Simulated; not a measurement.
# MnPd (P4/mmm): electric field gradients with B3LYP+D3(BJ)

Aim: the electric field gradients of MnPd with B3LYP+D3(BJ).

All numbers are computed with an electronic-structure code; they aren't measurements. Logs are shortened: lines on timing, memory, paths and dates and some standing lists are left out, and cuts for length are marked.

### 1 Starting point

It takes space group P4/mmm (No. 123, tetragonal). Conventional cell: a = 2.877 Å, b = 2.877 Å, c = 3.585 Å, α = 90.00°, β = 90.00°, γ = 90.00°. Pd (site symmetry 4/mmm) is surrounded by 8 Mn at 2.71 Å and 4 Pd at 2.88 Å. Mn (site symmetry 4/mmm) is surrounded by 8 Pd at 2.71 Å and 4 Mn at 2.88 Å.

### 2 Electric field gradients, B3LYP+D3(BJ), collinear spin, ferromagnetic start

input.yaml reads:

```yaml
crystal:
  lattice:
    - [2.877, 0.0, 0.0]
    - [0.0, 2.877, 0.0]
    - [0.0, 0.0, 3.585]
  atoms:
    - { symbol: Pd, position: [0.5, 0.5, 0.5] }
    - { symbol: Mn, position: [0.0, 0.0, 0.0], spin: 4.0 }
hamiltonian:
  xc: b3lyp
  pseudopotentials: { kind: paw }
  dispersion: d3bj
magnetization:
  spin_polarized: true
kpoints:
  mp_grid: { grid: [5, 5, 4] }
scf:
  occupations: { method: gaussian, width: 0.05 }
output:
  forces: true
  stress: true
  eigenvalues: true
  efg: {}
```

Potentials or basis: built-in PAW.

On the command line:

```console
$ dft run input.yaml --threads 2 --pin off --max-ram 5632MiB --backend cpu --events-out ev --progress --plain --runs-dir out
```

The log of the run:

```text
Warning: output.stress: scf.convergence.dr2_threshold = 1e-7 eV (the SCF's general default) is looser than the 2e-10 eV advised for a printed stress (1e-10 eV for each atom of the cell: 2). What an SCF threshold leaves in a stress goes as its square root, and in the free energy as the threshold itself, and one threshold admits the most on a small cell: of the crystals measured, under no hybrid functional and no lock of the moments, on runs that ended without the residual-converged pass, on stresses that held no estimate of that error, the worst erred by over 100 MPa in a component at 1e-7 eV an atom and by under 5 at 1e-10. Set scf.convergence.dr2_threshold to 2e-10 eV or tighter. The threshold is an SCF's pass mark: one that does not reach it within its budget of iterations ends unconverged, or closes short of it on a stop that the run arms, and scf.convergence.dr2_threshold's page says what that costs each kind of run
Warning: output.stress: scf.exx.energy_threshold = 1e-6 eV is looser than the 2e-8 eV advised for a stress under a hybrid functional (1e-8 eV for each atom of the cell: 2). Every SCF of the exchange loop can meet its threshold on dr2 while the loop round them stops early: no threshold on dr2 bounds what that leaves in the stress. Set scf.exx.energy_threshold to 2e-8 eV or tighter. The threshold is the loop's pass mark: a loop that does not reach it within its budget of cycles ends unconverged, and scf.exx.energy_threshold's page has the law
Warning: RAYON_NUM_THREADS=2 ignored (pool sized by the plan → 2); use --threads N
Pd: output.efg is read without spin–orbit coupling, which moves field gradients at and beside such atoms by some per cent and up to a factor of two; PAW files take it under magnetization.noncollinear and magnetization.spin_orbit
Engine: dft, x86_64-unknown-linux-gnu
Pseudopotentials: kind: paw
Pseudopotential: Pd, paw, valence charge 18, recommended cutoff 420 eV (normal), Pd.paw
Pseudopotential: Mn, paw, valence charge 15, recommended cutoff 420 eV (normal), Mn.paw
Functional definition: B3LYP
  parameter a0 = 0.2
  parameter ax = 0.72
  parameter ac = 0.81
  exchange = (1 - a0 - ax)*slater_x + ax*b88_x + a0*exact_x
  correlation = (1 - ac)*vwn_rpa_c + ac*lyp_c
Crystal: 2 atoms, lattice volume = 29.674 Å³
Basis set: ecut = 420 eV, 575 PW (Γ), exchange–correlation on 40×40×48 points (8 copies of the dense FFT grid, shifted against one another)
Bands: 23, of which v1, the nominal top of the filled ones, is band 17 counted from 1 (16 counted from 0)
Symmetry: 16 space group operations
Space group: P4/mmm (ITA 123), of the structure as read, at distance tolerance 3.1e-5 Å
Magnetic group: BNS 123.339 (UNI 999), of the structure as read, at distance tolerance 3.1e-5 Å
k-points: 18 of 100
Non-local potential: Pd, projectors of the file, l = 0: 2, l = 1: 2, l = 2: 2, l = 3: 1
Non-local potential: Mn, projectors of the file, l = 0: 3, l = 1: 2, l = 2: 3, l = 3: 1
PAW form: soft (Blöchl's): semilocal exchange-correlation on the pseudo side does not see the compensation charge
PAW frozen core: Pd, regenerated for the run's functional, and the local potential with it (the file was generated under x = pbe(κ = 0.804, μ = 0.2195149727645171), c = pbe(β = 0.06672455060314922))
PAW frozen core: Mn, regenerated for the run's functional, and the local potential with it (the file was generated under x = pbe(κ = 0.804, μ = 0.2195149727645171), c = pbe(β = 0.06672455060314922))
PAW one-centre angular grid: Pd, 590 points (default); XC on 64 Gauss nodes
PAW one-centre angular grid: Mn, 590 points (default); XC on 64 Gauss nodes
Initial density: superposition of atomic densities (chi_scale 0.1, normalization cell)
Starting moments: Σ|m| = 4 μB on 1 of 2 sites
Initial wavefunctions: pseudopotential atomic-orbital guess
Functional: x = 0.1 slater + 0.9 b88, c = 0.19 vwn_rpa + 0.81 lyp, warm-up for x = 0.08 slater + 0.72 b88 + 0.2 exact, c = 0.19 vwn_rpa + 0.81 lyp
SCF iter   1: F=—  HF=-10896.901027 eV  |F-HF|=—  |Δ(HF+E_count)|=         —  Δρ=3.89e-1 (↑1.91e-1 ↓3.89e-1)  dr2=1.29e2  dr2_m=6.01e0  M=1.481 μB ∫|m|=1.620 μB  β_m=0.30  ethr=1.00e-1  ⟨swp⟩=5.4  Hψ=2387  notcnv=0
preconditioner: auto → none  [metal: Δε(μ)=0.030 eV  Ē_g=8.497 eV  σ=0.050 eV  W_gap=0.30  n_scr=6 (ndim 8)  ℏωp=28.1 eV  f_vac=0.000  D(μ)=3.23/eV (n_scr^D=40)  sad-step TF]
SCF iter   2: F=—  HF=-10892.693843 eV  |F-HF|=—  |Δ(HF+E_count)|=    4.21e0  Δρ=2.12e-1 (↑2.12e-1 ↓1.06e-1)  dr2=2.59e1  dr2_m=9.45e-1  M=2.687 μB ∫|m|=2.721 μB  β_m=0.30  ethr=1.00e-1  ⟨swp⟩=3.3  Hψ=1991  notcnv=0  defer=3
iter 3 solved again at ethr=6.45e-3 eV; its pass at ethr=7.85e-2 eV (dr2=2.13e0 eV) is discarded
SCF iter   3: F=—  HF=-10889.912913 eV  |F-HF|=—  |Δ(HF+E_count)|=    2.78e0  Δρ=8.04e-2 (↑5.47e-2 ↓8.04e-2)  dr2=1.84e0  dr2_m=8.55e-1  M=4.112 μB ∫|m|=4.125 μB  β_m=1.00  ethr=6.45e-3  ⟨swp⟩=3.4  Hψ=3507  notcnv=0
eigensolver tolerance schedule: the retry pair's looser diagonalisation over-reported the residual by 0.16 of it (diagonalisation noise at 0.17 of the residual, at the tolerance the schedule requests for it); recorded, not acted on — ethr = c·dr2/N_el stays at c = 1.0e-1
SCF iter   4: F=—  HF=-10889.713681 eV  |F-HF|=—  |Δ(HF+E_count)|=   1.99e-1  Δρ=2.88e-2 (↑1.90e-2 ↓2.88e-2)  dr2=5.63e-1  dr2_m=3.57e-2  M=4.316 μB ∫|m|=4.349 μB  β_m=1.00  ethr=5.58e-3  ⟨swp⟩=2.2  Hψ=1662  notcnv=0  defer=1
SCF iter   5: F=—  HF=-10889.791715 eV  |F-HF|=—  |Δ(HF+E_count)|=   7.80e-2  Δρ=7.09e-3 (↑4.38e-3 ↓7.09e-3)  dr2=1.65e-2  dr2_m=3.45e-3  M=4.301 μB ∫|m|=4.356 μB  β_m=0.30  ethr=1.71e-3  ⟨swp⟩=3.1  Hψ=1748  notcnv=0  defer=6
Mixer restart at iter 5: flushing history
spin-set hold released at iteration 5 (site moments contracting): the magnetisation degrees of freedom join the quasi-Newton model from the next iteration; the mixer history was flushed
SCF iter   6: F=—  HF=-10889.909138 eV  |F-HF|=—  |Δ(HF+E_count)|=   1.17e-1  Δρ=6.15e-3 (↑6.15e-3 ↓5.31e-3)  dr2=1.07e-2  dr2_m=4.63e-3  M=4.300 μB ∫|m|=4.361 μB  β_m=0.63  ethr=4.99e-5  ⟨swp⟩=4.0  Hψ=2073  notcnv=0  defer=8
[... 63 lines left out ...]
SCF iter   5: F=—  HF=-10892.569105 eV  |F-HF|=—  |Δ(HF+E_count)|=   6.96e-9  Δρ=5.34e-6 (↑5.29e-6 ↓5.34e-6)  dr2=1.59e-7  dr2_m=4.88e-9  M=4.580 μB ∫|m|=4.767 μB  β_m=0.78  ethr=4.64e-12  ⟨swp⟩=4.4  Hψ=2701  notcnv=0
SCF iter   6: F=—  HF=-10892.569105 eV  |F-HF|=—  |Δ(HF+E_count)|=   1.57e-9  Δρ=2.09e-6 (↑1.51e-6 ↓2.09e-6)  dr2=1.55e-7  dr2_m=1.58e-10  M=4.580 μB ∫|m|=4.767 μB  β_m=0.71  ethr=4.64e-12  ⟨swp⟩=4.0  Hψ=2063  notcnv=0
SCF iter   7: F=—  HF=-10892.569105 eV  |F-HF|=—  |Δ(HF+E_count)|=  6.08e-10  Δρ=8.93e-7 (↑8.93e-7 ↓7.20e-7)  dr2=1.53e-7  dr2_m=3.35e-11  M=4.580 μB ∫|m|=4.767 μB  β_m=0.54  ethr=4.64e-12  ⟨swp⟩=3.4  Hψ=1763  notcnv=0
SCF iter   8: F=—  HF=-10892.569106 eV  |F-HF|=—  |Δ(HF+E_count)|=   9.45e-7  Δρ=1.20e-5 (↑1.13e-5 ↓1.20e-5)  dr2=2.40e-8  dr2_m=3.28e-8  M=4.580 μB ∫|m|=4.767 μB  β_m=0.54  ethr=1.85e-12  ⟨swp⟩=5.1  Hψ=2850  notcnv=0  defer=1
SCF iter   9: F=-10892.569106 eV  HF=-10892.569106 eV  |F-HF|=6.37e-11  |Δ(HF+E_count)|=   1.30e-9  Δρ=2.28e-6 (↑1.84e-6 ↓2.28e-6)  dr2=9.84e-9  dr2_m=1.04e-9  M=4.580 μB ∫|m|=4.767 μB  ethr=1.85e-12  ⟨swp⟩=4.1  Hψ=2275  notcnv=0
SCF 6 converged in 9 iterations: F = -10892.569106 eV  dr2 = 9.84e-9
  Residual-converged pass: ⟨swp⟩=1.5  Hψ=865  notcnv=0  max |occ|·‖R‖ = 2.4e-6 eV (tolerance 2.4e-6 eV)  dr2=9.84e-9  dr2_m=1.04e-9  dr2_onsite=4.78e-10  max |Δocc| = 3.9e-40
hybrid outer 5: dexx = +2.227e-6 eV, tail = 6.47e-8 eV, Δε = 8.90e-2 eV (about 8.23e-3 eV left of the loop's levels)
this state was not tested for a lower state beside it, because the functional holds exact exchange (a hybrid, or Hartree-Fock), whose exchange loop this test does not read (fock_operator); the stability check (scf.self_checks: high) cannot read this state: a pseudopotential is PAW: the check reads norm-conserving sets alone
hybrid SCF converged: 5 outer / 29 inner (+17 warm-up), last move |dexx| = 2.23e-6 eV, tail = 6.47e-8 eV
Magnetization: 4.5800 μB (18.7900 up, 14.2100 down)
Absolute magnetization: 4.7680 μB (∫|ρ↑−ρ↓|, with the PAW one-centre terms)
Spin contamination: 0.1439 ħ² per cell (⟨S²⟩ above its minimum at these occupations)
Per-site moments (μB) at R_I (Å): [(0.3095767273576609, 1.1184472353411168), (4.2248478434388055, 1.1184472353411168)]
Free energy (F): -10892.569106 eV
Frozen-core exchange: fock
Harris-Foulkes:  -10892.569106 eV  (|F-HF|=6.37e-11)
Internal energy: -10892.568541 eV  (E = F + TS)
E sigma→0 (E₀):  -10892.568823 eV
Entropy (-TS):   -0.000564 eV (-0.282 meV/atom)
Fermi energy:    17.324164 eV
--- Per-component energies (eV) ---
  E_band       = -460.425484
  E_kinetic    = 817.931194
  E_local      = -3708.473726  (includes V_loc(G=0)·N_el)
  E_nonlocal   = 466.965160
  E_hartree    = 1518.904126
  E_xc         = -229.205491
  E_vxc        = -288.298077  (∫ρ·V_xc dr)
  E_exx        = -120.933104  (= α·E_x^exact, valence–valence)
  E_paw        = -5007.663872  (= ΣΔE_a)
  E_vpaw       = -544.491676  (= ΣTr[D̂ρ^β])
  E_aug_tail   = 0.000182  (compensation charges beyond the density's cutoff)
  E_ewald      = -4627.888324
  E_disp       = -1.756391  (pairwise vdW)
  E_core_change = -0.448295  (= ΣΔE_core)
  E_smearing   = -0.000564  (= −TS)
  E_closure    = -0.000000  (closes the sum)
  Σ components = -10892.569106   (vs F -10892.569106, Δ=0.00e0)
--- Forces (eV/Å), atoms counted from 1 ---
  atom   1  Pd     0.00000000     0.00000000     0.00000000
  atom   2  Mn    -0.00000000     0.00000000     0.00000000
  max |Σ_I F_I| component: 3.14e-29 eV/Å
--- Stress (GPa, compression-positive) ---
        4.590499       0.000000       0.000000
        0.000000       4.590499       0.000000
        0.000000       0.000000      -6.526595
  P = ⅓ Tr σ = 0.8848 GPa (8.848 kbar)
--- PAW observables at the nuclei: V_zz in 10²¹ V/m², potentials from the cell's mean, atoms counted from 1 ---
  atom   1  Pd V_zz =    +6.544103   η = 0.0000   by run symmetry: allowed
            electrostatic potential = -7252.635402 V   contact ρ = 864627.732806 e/Å³   contact ρ_s (e/Å³): all electrons -9.250724, valence -8.294042
  atom   2  Mn V_zz =    -0.035441   η = 0.0000   by run symmetry: allowed
            electrostatic potential = -3037.130568 V   contact ρ = 87706.707947 e/Å³   contact ρ_s (e/Å³): all electrons -3.036212, valence +5.982649
--- Band table (eV; the first three rows and the last of 36) ---
  k-point 0 ↑: bands = ["-71.0663", "-68.7216", "-36.4794", "-36.4200", "-36.4200", "-35.7524", "-35.6274", "-35.6274", "8.6626", "10.5936", "10.8008", "12.6371", "12.6371", "13.3871", "13.5066", "14.3918", "15.4386", "15.6203", "15.6203", "22.2478", "29.0013", "29.0013", "29.5295"]
  k-point 1 ↑: bands = ["-71.0661", "-68.7220", "-36.4634", "-36.4143", "-36.4143", "-35.7790", "-35.6330", "-35.6330", "9.5690", "10.9650", "11.1357", "12.9006", "12.9006", "12.9619", "13.6573", "14.1731", "15.0046", "15.0046", "15.2664", "18.9187", "30.5821", "30.5821", "33.2378"]
  k-point 2 ↑: bands = ["-71.0653", "-68.7222", "-36.4449", "-36.4085", "-36.4085", "-35.8046", "-35.6386", "-35.6386", "11.1589", "11.3265", "11.9212", "12.0870", "13.4442", "13.4442", "13.8508", "14.1381", "14.1381", "14.2589", "15.0554", "15.1098", "33.7634", "34.2991", "34.2991"]
  k-point 17 ↓: bands = ["-70.6617", "-63.2916", "-35.3541", "-35.3526", "-35.3512", "-30.7716", "-30.7706", "-30.6959", "12.2362", "12.5101", "12.7246", "15.2662", "15.6325", "16.6127", "16.8648", "18.9445", "21.5336", "22.0933", "24.5390", "25.0491", "27.4899", "27.9745", "28.3814"]
```

It took 64 s on 2 threads of Intel Xeon Platinum 8259CL at 2.50GHz (Skylake/Cascade Lake), shared host; peak memory 0.91 GiB.

What came out:

```yaml
Free_energy: -10892.5691 eV
Pressure: 0.9 GPa
Band_gap_on_the_k_mesh: none (metal or under the smearing width)
Net_moment: 4.58 μB per cell
Absolute_moment: 4.77 μB per cell
Site_moments: Pd +0.31; Mn +4.22 μB
```

Caveat: the k mesh is coarse (spacing up to 0.44 Å⁻¹), so the values aren't converged, least of all with exact exchange; the magnetic or orbital state may not be the lowest; pairwise dispersion overbinds metals, which lowers pressure and volume; the PAW data sets come from PBE, with cores solved anew for the run's functional, which leaves a small shift of forces and pressure; the thresholds are loose for stress.
